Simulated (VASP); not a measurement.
Cs2InAgCl6:

```
Cs In Ag Cl
1.0
     0.00000    5.23450    5.23450
     5.23450    0.00000    5.23450
     5.23450    5.23450    0.00000
Cs In Ag Cl
2 1 1 6
Cartesian
  7.8517 7.8517 7.8517
  2.6172 2.6172 2.6172
  0.0000 0.0000 0.0000
  5.2345 5.2345 5.2345
  5.2345 5.2345 7.9586
  5.2345 5.2345 2.5104
  5.2345 7.9586 5.2345
  7.9586 5.2345 5.2345
  5.2345 2.5104 5.2345
  2.5104 5.2345 5.2345
```

```yaml
Program: VASP 6.6.1
Task: relaxation of cell and atoms
Functional: PBEsol
Potentials_or_basis: VASP PAW PBE potentials, release 64 (Cs_sv, In_d, Ag, Cl)
Cutoff: 600 eV
k_mesh: 4 × 4 × 4
Occupations: fermi-dirac, width 0.05 eV
Spin: no spin polarisation
```

At the start: pressure -0.3 GPa; volume 28.69 Å³/atom.

Q: How do energy, volume and symmetry change on relaxing?

A: Over 5 steps the energy falls by 4.8 meV/atom and the volume is 27.96 Å³/atom (-2.5 %); space group Fm-3m (No. 225, to 0.05 Å).

The path:
```
step  energy change (eV)  largest force (eV/Å)  pressure (GPa)  volume (Å³)
   1              0.0000                0.3264           -0.27       286.85
   2             -0.0281                0.2006           -0.27       284.87
   3             -0.0463                0.0811           -0.15       280.55
   4             -0.0476                0.0226           -0.18       281.45
   5             -0.0484                0.0051            0.06       279.57
```

Final structure:
```cif
data_structure
_symmetry_space_group_name_H-M 'P 1'
_symmetry_Int_Tables_number 1
_cell_length_a 7.3395
_cell_length_b 7.3395
_cell_length_c 7.3395
_cell_angle_alpha 60.000
_cell_angle_beta 60.000
_cell_angle_gamma 60.000
_cell_volume 279.57
loop_
_atom_site_label
_atom_site_type_symbol
_atom_site_fract_x
_atom_site_fract_y
_atom_site_fract_z
_atom_site_occupancy
Cs1 Cs 0.75000 0.75000 0.75000 1
Cs2 Cs 0.25000 0.25000 0.25000 1
In1 In 0.00000 0.00000 0.00000 1
Ag1 Ag 0.50000 0.50000 0.50000 1
Cl1 Cl 0.75613 0.75613 0.24387 1
Cl2 Cl 0.24387 0.24387 0.75613 1
Cl3 Cl 0.75613 0.24387 0.75613 1
Cl4 Cl 0.24387 0.75613 0.75613 1
Cl5 Cl 0.24387 0.75613 0.24387 1
Cl6 Cl 0.75613 0.24387 0.24387 1
```

Caveat: the PAW data sets were made with another functional, which shifts forces and pressure a little.

Cost: the PBEsol cell relaxation behind this (10 atoms in its input) took 8.6 min of wall time on one MPI rank of Intel Xeon 6975P-C (Granite Rapids). Command: `mpirun -np 1 vasp_std > vasp.out`. The host was shared, so the time is rough.
